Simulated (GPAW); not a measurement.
# TiPt (Pm-3m) in GPAW: energy-loss spectrum with PBE

Aim: the energy-loss spectrum of TiPt with PBE.

Everything below comes from runs of GPAW 26.7.0. Logs are shortened: lines on timing, memory, paths and dates and some standing lists are left out, and cuts for length are marked. The log counts tension as positive stress, the text compression.

### 1 The structure

Symmetry: Pm-3m, No. 221, cubic system. Conventional cell: a = 3.192 Å, b = 3.192 Å, c = 3.192 Å, α = 90.00°, β = 90.00°, γ = 90.00°. Around Pt (site symmetry m-3m) lie 8 Ti at 2.76 Å. Around Ti (site symmetry m-3m) lie 8 Pt at 2.76 Å.

### 2 Energy-loss spectrum, PBE

File run.py:

```python
import numpy as np
from ase.dft.bandgap import bandgap
from ase.io import read, write
from gpaw import GPAW, PW
from gpaw.response.df import DielectricFunction

atoms = read('POSCAR')

calc = GPAW(mode=PW(450),
            xc='PBE',
            kpts={'size': (7, 7, 7), 'gamma': True},
            occupations={'name': 'fermi-dirac', 'width': 0.05},
            nbands=27,
            convergence={'density': 1e-06},
            maxiter=150,
            txt='gpaw.txt')
atoms.calc = calc
energy = atoms.get_potential_energy()
calc.write('gs.gpw')
write('result.traj', atoms)
print(f'Energy: {energy:.6f} eV')
print('Fermi level:', round(calc.get_fermi_level(), 4), 'eV')
print(f'Gap: {bandgap(calc)[0]:.4f} eV, direct: {bandgap(calc, direct=True)[0]:.4f} eV')

dense = calc.fixed_density(kpts={'size': (19, 19, 19), 'gamma': True},
                           nbands=52, convergence={'bands': 46, 'eigenstates': 1e-7},
                           update_fermi_level=True, txt='dense.txt')
dense.write('dense.gpw', mode='all')

df = DielectricFunction('dense.gpw', frequencies={'type': 'nonlinear', 'domega0': 0.1, 'omega2': 10},
                        eta=0.1, ecut=40, nbands=46, txt='df.txt')
for i, q_c in enumerate([[0.2105263158, 0.2105263158, 0.2105263158], [0.4210526316, 0.4210526316, 0.4210526316]]):
    eels0, eels = df.get_eels_spectrum(xc='ALDA', q_c=q_c, filename=f'eels_{i}.csv')
    q = np.linalg.norm(2 * np.pi * np.array(q_c) @ atoms.cell.reciprocal())
    w = df.get_frequencies()
    print(f'|q| = {q:.4f} 1/A: loss peak at {w[eels[w < 45].argmax()]:.3f} eV (below 45 eV)')
```

File POSCAR:

```
TiPt
1.0
    3.1920000000      0.0000000000      0.0000000000
    0.0000000000      3.1920000000      0.0000000000
    0.0000000000      0.0000000000      3.1920000000
Pt Ti
1 1
Direct
    0.0000000000      0.0000000000      0.0000000000
    0.5000000000      0.5000000000      0.5000000000
```

Potentials or basis: GPAW PAW data sets (gpaw-data 1.2.1), pw.

Command:

```bash
$ OMP_NUM_THREADS=1 python run.py
```

gpaw.txt:

```text
__  _  _
 | _ |_)|_||  |
 |__||  | ||/\| - 26.7.0

Input parameters:
  mode=PW(ecut=450.00000000000006),
  convergence={'density': 1e-06},
  kpts=MonkhorstPack(size=(7, 7, 7), gamma=True),
  maxiter=150,
  nbands=27,
  occupations=Occupations(name='fermi-dirac', width=0.05),
  xc=XC(name='PBE')

Diagonalizing LCAO Hamiltonian
Converting LCAO to pw mode
   .-------.
  /|       |
 * |       |
 | |  Ti   |
 | .-------.
 |/       /
 Pt------*

Atoms  # Å, Bohr magnetons
|   | symbol |        x |        y |        z |    initial magnetic moments |
|---|--------|----------|----------|----------|-----------------------------|
| 0 |     Pt | 0.000000 | 0.000000 | 0.000000 | ( 0.0000,  0.0000,  0.0000) |
| 1 |     Ti | 1.596000 | 1.596000 | 1.596000 | ( 0.0000,  0.0000,  0.0000) |

Unit cell  # Å
| periodic |        x |        y |        z |  lengths |    angles |
|----------|----------|----------|----------|----------|-----------|
|      yes | 3.192000 | 0.000000 | 0.000000 | 3.192000 | 90.000000 |
|      yes | 0.000000 | 3.192000 | 0.000000 | 3.192000 | 90.000000 |
|      yes | 0.000000 | 0.000000 | 3.192000 | 3.192000 | 90.000000 |

Number of symmetries: 48
Symmetry operations  # r_c * U_cc + t_c -> r_c
|    | kind |            matrix            |
|----|------|------------------------------|
|  0 |  E   |  1, 0, 0,  0, 1, 0,  0, 0, 1 |
|  1 |  σ   |  1, 0, 0,  0, 1, 0,  0, 0,-1 |
|  2 |  σ   |  1, 0, 0,  0, 0, 1,  0, 1, 0 |
|  3 |  C4  |  1, 0, 0,  0, 0, 1,  0,-1, 0 |
|  4 |  C4  |  1, 0, 0,  0, 0,-1,  0, 1, 0 |
|  5 |  σ   |  1, 0, 0,  0, 0,-1,  0,-1, 0 |
|  6 |  σ   |  1, 0, 0,  0,-1, 0,  0, 0, 1 |
|  7 |  C2  |  1, 0, 0,  0,-1, 0,  0, 0,-1 |
|  8 |  σ   |  0, 1, 0,  1, 0, 0,  0, 0, 1 |
|  9 |  C2  |  0, 1, 0,  1, 0, 0,  0, 0,-1 |
| 10 |  C3  |  0, 1, 0,  0, 0, 1,  1, 0, 0 |
| 11 |  S6  |  0, 1, 0,  0, 0, 1, -1, 0, 0 |
| 12 |  S6  |  0, 1, 0,  0, 0,-1,  1, 0, 0 |
| 13 |  C3  |  0, 1, 0,  0, 0,-1, -1, 0, 0 |
| 14 |  C4  |  0, 1, 0, -1, 0, 0,  0, 0, 1 |
| 15 |  S4  |  0, 1, 0, -1, 0, 0,  0, 0,-1 |
| 16 |  C3  |  0, 0, 1,  1, 0, 0,  0, 1, 0 |
| 17 |  S6  |  0, 0, 1,  1, 0, 0,  0,-1, 0 |
| 18 |  σ   |  0, 0, 1,  0, 1, 0,  1, 0, 0 |
| 19 |  C4  |  0, 0, 1,  0, 1, 0, -1, 0, 0 |
| 20 |  C2  |  0, 0, 1,  0,-1, 0,  1, 0, 0 |
| 21 |  S4  |  0, 0, 1,  0,-1, 0, -1, 0, 0 |
| 22 |  S6  |  0, 0, 1, -1, 0, 0,  0, 1, 0 |
| 23 |  C3  |  0, 0, 1, -1, 0, 0,  0,-1, 0 |
| 24 |  S6  |  0, 0,-1,  1, 0, 0,  0, 1, 0 |
| 25 |  C3  |  0, 0,-1,  1, 0, 0,  0,-1, 0 |
| 26 |  C4  |  0, 0,-1,  0, 1, 0,  1, 0, 0 |
| 27 |  σ   |  0, 0,-1,  0, 1, 0, -1, 0, 0 |
| 28 |  S4  |  0, 0,-1,  0,-1, 0,  1, 0, 0 |
| 29 |  C2  |  0, 0,-1,  0,-1, 0, -1, 0, 0 |
| 30 |  C3  |  0, 0,-1, -1, 0, 0,  0, 1, 0 |
| 31 |  S6  |  0, 0,-1, -1, 0, 0,  0,-1, 0 |
| 32 |  C4  |  0,-1, 0,  1, 0, 0,  0, 0, 1 |
| 33 |  S4  |  0,-1, 0,  1, 0, 0,  0, 0,-1 |
| 34 |  S6  |  0,-1, 0,  0, 0, 1,  1, 0, 0 |
| 35 |  C3  |  0,-1, 0,  0, 0, 1, -1, 0, 0 |
| 36 |  C3  |  0,-1, 0,  0, 0,-1,  1, 0, 0 |
| 37 |  S6  |  0,-1, 0,  0, 0,-1, -1, 0, 0 |
| 38 |  σ   |  0,-1, 0, -1, 0, 0,  0, 0, 1 |
| 39 |  C2  |  0,-1, 0, -1, 0, 0,  0, 0,-1 |
| 40 |  σ   | -1, 0, 0,  0, 1, 0,  0, 0, 1 |
| 41 |  C2  | -1, 0, 0,  0, 1, 0,  0, 0,-1 |
| 42 |  C2  | -1, 0, 0,  0, 0, 1,  0, 1, 0 |
| 43 |  S4  | -1, 0, 0,  0, 0, 1,  0,-1, 0 |
| 44 |  S4  | -1, 0, 0,  0, 0,-1,  0, 1, 0 |
| 45 |  C2  | -1, 0, 0,  0, 0,-1,  0,-1, 0 |
| 46 |  C2  | -1, 0, 0,  0,-1, 0,  0, 0, 1 |
| 47 |  i   | -1, 0, 0,  0,-1, 0,  0, 0,-1 |

BZ-sampling:
  Number of BZ points: 343
  Number of IBZ points: 20

  Monkhorst-Pack size: [7, 7, 7]
  Monkhorst-Pack shift: [0, 0, 0]

K-points  # in reciprocal-cell coordinates
|     |                                coordinates |     weight |
|-----|--------------------------------------------|------------|
|   0 | (  0.00000000,   0.00000000,   0.00000000) | 0.00291545 |
|   1 | (  0.14285714,   0.00000000,   0.00000000) | 0.01749271 |
|   2 | (  0.14285714,   0.14285714,   0.00000000) | 0.03498542 |
|   3 | (  0.14285714,   0.14285714,   0.14285714) | 0.02332362 |
|   4 | (  0.28571429,   0.00000000,   0.00000000) | 0.01749271 |
|   5 | (  0.28571429,   0.14285714,   0.00000000) | 0.06997085 |
|   6 | (  0.28571429,   0.14285714,   0.14285714) | 0.06997085 |
|   7 | (  0.28571429,   0.28571429,   0.00000000) | 0.03498542 |
|   8 | (  0.28571429,   0.28571429,   0.14285714) | 0.06997085 |
|   9 | (  0.28571429,   0.28571429,   0.28571429) | 0.02332362 |
| ... |                                            |            |
|  19 | (  0.42857143,   0.42857143,   0.42857143) | 0.02332362 |

Plane wave coefficients: 739
Cutoff: 450.00000000000006 eV

Spin-components: 1 (collinear spins)
Bands:           27
Projectors:      12
Spin-degeneracy: 2
Datatype:        complex128

Parallelization:
  kpt:    1
  domain: 1
  band:   1

Density:
  Valence electrons: 28.0
  Components: 1
  Grid points: [16 16 16]
  Charge: 0.0  # |e|

Potential:
  Grid points: [16 16 16]

species:
  Pt:
    name:    Platinum
    Z:       78.0
    valence: 16
    core:    62
    charge:  0.0  # [|e|]
    compensation charges:
      type: gauss
      rc: 0.41  # [Å]
      lmax: 2
    cutoffs:
      filter: 2.26  # [Å]
      core: 2.26  # [Å]
    projectors
    | kind |    occ | energy [eV] | rcut [Å] |
    |------|--------|-------------|----------|
    |   6s |  1.000 |      -5.628 |    1.307 |
    |   5p |  6.000 |     -56.051 |    1.371 |
    |   6p |  0.000 |      -0.845 |    1.371 |
    |   5d |  9.000 |      -6.153 |    1.307 |
    |    s |        |      21.583 |    1.307 |
    |    d |        |      21.058 |    1.307 |

    Using partial waves for Pt as LCAO basis

  Ti:
    name:    Titanium
    Z:       22.0
    valence: 12
    core:    10
    charge:  0.0  # [|e|]
    compensation charges:
      type: gauss
      rc: 0.38  # [Å]
      lmax: 2
    cutoffs:
      filter: 2.23  # [Å]
      core: 1.02  # [Å]
    projectors
    | kind |    occ | energy [eV] | rcut [Å] |
    |------|--------|-------------|----------|
    |   3s |  2.000 |     -62.623 |    1.270 |
    |   4s |  2.000 |      -4.466 |    1.270 |
    |   3p |  6.000 |     -38.862 |    1.058 |
    |   4p |  0.000 |      -1.466 |    1.058 |
    |   3d |  2.000 |      -4.258 |    1.058 |
    |    d |        |      22.953 |    1.058 |

    Using partial waves for Ti as LCAO basis

Reference energy: -523599.377049  # eV

eigensolver:
  PPCG
  Converge bands: occupied
  niter=2

density mixing:
  MSR1-Mixer
  Pratt-step length: 0.05
  Maximum mixing coefficient: 0.75
  Old densities: 10
  SVD Regularization: 0.005
  Good broyden scale: 1.0
  Trust region scale: 1.0
  Backstep threshold: 4.0
  History deletion threshold: 6.0
  Fourier metric: weight=20.0, sigma=0.015

occupation numbers:
  Fermi-Dirac:
    width: 0.0500  # eV

poisson solver:
  ecut: 3600.0000000000005  # eV

xc functional:
  name: PBE with 2 nearest neighbor stencil

convergence criteria:
- Maximum integral of absolute [dens]ity change: 1e-06 electrons / valence electron
- Maximum [total energy] change in last 3 cyles: 0.0005 eV / valence electron
- Maximum integral of absolute [eigenst]ate change: 4e-08 eV^2 / valence electron
maximum number of iterations: 150

SCF iterations
|iter     | |      energy | eigst |  dens |
|---------|-|-------------|-------|-------|
|iter:   1| |  -15.817027 | -0.04 |       |
|iter:   2| |  -15.430430 | -2.58 | -1.11 |
|iter:   3| |  -14.802191 | -2.12 | -1.19 |
|iter:   4| |  -14.609689 | -2.43 | -1.47 |
|iter:   5| |  -14.603097 | -3.58 | -2.05 |
|iter:   6| |  -14.602582c| -3.36 | -2.29 |
|iter:   7| |  -14.602929c| -4.72 | -3.14 |
|iter:   8| |  -14.603008c| -5.15 | -3.48 |
|iter:   9| |  -14.603008c| -6.99 | -4.05 |
|iter:  10| |  -14.603008c| -7.62c| -4.44 |
|iter:  11| |  -14.603008c| -8.96c| -5.96 |
|iter:  12| |  -14.603008c| -9.57c| -6.51c|

Converged in 12 steps
Energy contributions relative to reference atoms: (reference = -523599.377049)

Energy contributions:
  Kinetic:          -3.106539
  Coulomb:          -0.765587
  Zero:             -0.453939
  External:          0.000000
  Xc:              -10.266889
  Entropy:          -0.020107
  Spinorbit:         0.000000
  ----------------------------
  Free energy:     -14.613062
  Extrapolated:    -14.603008

dipole moment: (-11.009644, -11.009644, -11.009644)  # |e|*Ang

Fermi level: 10.538
Eigenvalues  # (at kpt = [0.000, 0.000, 0.000])
| band index |      eig [eV] | occ [0-2] |
|------------|---------------|-----------|
|          0 |       -47.091 |     2.000 |
|        ... |               |           |
|          5 |       -23.255 |     2.000 |
|          6 |       -23.255 |     2.000 |
|          7 |         2.025 |     2.000 |
|          8 |         5.040 |     2.000 |
|          9 |         5.040 |     2.000 |
|         10 |         7.625 |     2.000 |
[... 8 lines left out ...]
|         19 |        18.038 |     0.000 |
|         20 |        18.038 |     0.000 |
|        ... |               |           |
|         26 |        27.531 |     0.000 |

No gap
No difference between direct/indirect transitions
# Writing to gs.gpw (mode='')
```

Run time: 4 min. Hardware: 1 thread of Arm Neoverse V1, shared host; peak memory 0.63 GiB.

What came out:

```yaml
Free_energy: -14.6131 eV
Band_gap_on_the_k_mesh: none (metal or under the smearing width)
```

Caveat: the highest transitions drop out of the frequency grid; the Lanczos chain is short for so many electrons, so humps in the spectrum may be artefacts. Spin-orbit coupling is left out, which matters for the levels of Pt.
